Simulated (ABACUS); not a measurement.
Input of an ABACUS 3.10.1 run:

File INPUT:

```
INPUT_PARAMETERS
suffix              NbC
calculation         scf
basis_type          lcao
pseudo_dir          ./
orbital_dir         ./
symmetry            1
dft_functional      pbe
ecutwfc             100
pseudo_rcut         10
nspin               1
nbands              13
ks_solver           genelpa
smearing_method     fd
smearing_sigma      0.00367493
scf_thr             1e-07
scf_nmax            100
mixing_type         broyden
mixing_beta         0.7
cal_force           1
cal_stress          1
out_mul             1
out_chg             1
out_pot             2
out_elf             1
```

File STRU:

```
ATOMIC_SPECIES
Nb 92.9064 Nb.upf
C 12.0110 C.upf

NUMERICAL_ORBITAL
Nb_confined-atom_7au_4s3p3d1f.orb
C_confined-atom_6au_3s3p2d1f.orb

LATTICE_CONSTANT
1.8897261246

LATTICE_VECTORS
0.0000000000 2.2345500000 2.2345500000
2.2345500000 0.0000000000 2.2345500000
2.2345500000 2.2345500000 0.0000000000

ATOMIC_POSITIONS
Direct

Nb
0.0
1
0.0000000000 0.0000000000 0.0000000000 1 1 1

C
0.0
1
0.5000000000 0.5000000000 0.5000000000 1 1 1
```

KPT

```
K_POINTS
0
Gamma
10 10 10 0 0 0
```

Potentials or basis: PseudoDojo NC SR 0.4.1 PBE standard, TZDP LCAO (the cutoffs set its grid).

The run is started by

```bash
$ OMP_NUM_THREADS=1 mpirun -np 4 abacus > log
```

Question: What does it give for the Mulliken charges?

Answer: Nb +0.56; C -0.56 e.

Question: What does it give for the pressure?

Answer: 3.6 GPa.

Caveat: the atomic orbitals were generated for these runs and aren't a published set; the basis of atomic orbitals isn't converged, which shifts pressures, moduli and gaps.

Cost: the PBE single point behind this (2 atoms in its input) took 11 s on 4 MPI ranks of AMD EPYC 7B13 (Zen 3). The host was shared with other jobs, which can slow a run.
